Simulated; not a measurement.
The calculation used DFT PBE, scalar-relativistic, plane waves, PAW.

Plane waves to 420 eV, a k mesh through Γ of 6×6×6 on the computed 4-atom cell and Gaussian smearing (0.02 eV); no spin polarisation.

```xyz
4
Lattice="2.2806 1.3167 7.4664 -2.2806 1.3167 7.4664 0.0000 -2.6334 7.4664" Properties=species:S:1:pos:R:3 pbc="T T T"
K     0.0000    0.0000   16.7142
K    -0.0504   -0.0569    5.6369
Br    0.0000    0.0000   11.1997
Cl    0.0000    0.0000    0.0000
```

Problem. Is this geometry at equilibrium? Which atom feels the largest force?

Solution. It isn't. Atom 2 (K) feels (0.07, 0.07, 0.12) eV/Å, 0.156 eV/Å in size.

Problem. Give all forces and the stress.

Solution.
```csv
atom,Fx,Fy,Fz
K1,-0.003,-0.003,-0.058
K2,0.067,0.074,0.120
Br3,-0.042,-0.042,-0.041
Cl4,-0.022,-0.029,-0.021
```
Stress (GPa, compression positive):
```
0.72 0.04 0.05
0.04 0.65 0.03
0.05 0.03 0.70
```

Time and hardware: the PBE single point behind this (4 atoms in its input) needed 51 s of wall time on one thread (processor not recorded). The program was a development build.
